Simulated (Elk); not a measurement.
The system is ZnSe (Stilleite).

```
CELL_PARAMETERS angstrom
0.00000 2.83380 2.83380
2.83380 0.00000 2.83380
2.83380 2.83380 0.00000
ATOMIC_POSITIONS crystal
Se 0.75000 0.75000 0.75000
Zn 0.00000 0.00000 0.00000
```

Base run:

| Quantity | Value |
| --- | --- |
| Program | Elk 11.2.3 (patched build) |
| Functional | PBEsol |
| Potentials or basis | APW+lo |
| rgkmax | 8 |
| k mesh | 8 × 8 × 8 |
| Occupations | fermi-dirac, width 0.05 eV |
| Spin | spin-orbit coupling, no magnetisation |

Its results: band gap on the k mesh 1.04 eV, direct.

Task: The run is repeated on the same cell with these changes: spin from spin-orbit coupling, no magnetisation to no spin polarisation. What comes out?

Result: Band gap on the k mesh 1.16 eV, direct.

Spin-orbit coupling splits the band edges, which narrows the gap.

Caveats: some core charge leaks from the spheres; spin-orbit coupling enters by a second variation, which tends to give splittings of heavy p shells too low and no reliable volumes (some runs).

Wall times with 2 atoms in the input: PBEsol band structure, 16 s; PBEsol band structure with spin-orbit coupling, 95 s. They ran on 4 threads of Arm Neoverse V2. Launch command: `OMP_NUM_THREADS=4 elk`. The times give a sense of scale, and aren't a controlled comparison. The hosts were shared with other jobs, which can slow a run.
